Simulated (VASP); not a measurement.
Crystal: Te2W.

```xyz
6
Lattice="3.5615 0.0000 0.0000 -1.7808 3.0844 0.0000 0.0000 0.0000 14.8472" Properties=species:S:1:pos:R:3 pbc="T T T"
W     1.7808    1.0281   11.1354
W     0.0000    2.0563    3.7118
Te    0.0000    2.0563    9.3417
Te    1.7808    1.0281    5.5056
Te    1.7808    1.0281    1.9180
Te    0.0000    2.0563   12.9292
```

Measurements of this composition are mostly on another form, of space group No. 31.

| Quantity | Value |
| --- | --- |
| Program | VASP 6.6.1 |
| Task | single point |
| Functional | PBE |
| Potentials or basis | VASP PAW PBE potentials, release 64 (W_sv, Te) |
| Cutoff | 520 eV |
| k mesh | 9 × 9 × 2 |
| Occupations | fermi-dirac, width 0.05 eV |
| Spin | no spin polarisation |

On this cell: pressure 1.3 GPa; largest force 0.291 eV/Å; band gap on the k mesh 0.95 eV, direct.

The same run follows on a disturbed copy (atoms moved at random, drawn with an rms of 0.05 Å):

```
W Te
1.0
     3.56155    0.00000    0.00000
    -1.78077    3.08439    0.00000
     0.00000    0.00000   14.84723
W Te
2 4
Direct
  0.66652 0.33877 0.75072
  0.32907 0.67974 0.25131
  0.34023 0.66704 0.62515
  0.64501 0.32489 0.36975
  0.66722 0.35959 0.13259
  0.34514 0.67505 0.87438
```

Problem. What does the disturbed cell give?

Solution. The energy moves by +14.3 meV/atom; pressure 0.8 GPa; largest force 1.042 eV/Å; band gap on the k mesh 0.75 eV, direct.

Forces in eV/Å, atoms in the order of the input:
```
W    0.467 -0.041 -0.281
W   -0.227 -0.249 -0.083
Te  -0.225  0.092  0.621
Te   0.172  0.532  0.880
Te   0.064 -0.286 -0.800
Te  -0.250 -0.049 -0.336
```

Stress tensor (GPa, compression positive):
```
 0.32 -0.35  0.14
-0.35  0.54  1.13
 0.14  1.13  1.42
```

Caveats: spin-orbit coupling is left out, which moves the levels of the heavy elements; an odd mesh through Γ misses points on the zone boundary, where band edges often lie; this functional lacks dispersion, which binds the layers, so the pressure and a relaxed spacing across them are unreliable (some runs).

Time and hardware: of two timed runs behind this (PBE single point; inputs of 6 atoms), the shorter took 2.2 min of wall time and the longer 7.1 min, on one MPI rank of Intel Xeon Platinum 8488C (Sapphire Rapids). Launch command: `mpirun -np 1 vasp_std > vasp.out`. The hosts were shared with other jobs, which can slow a run.
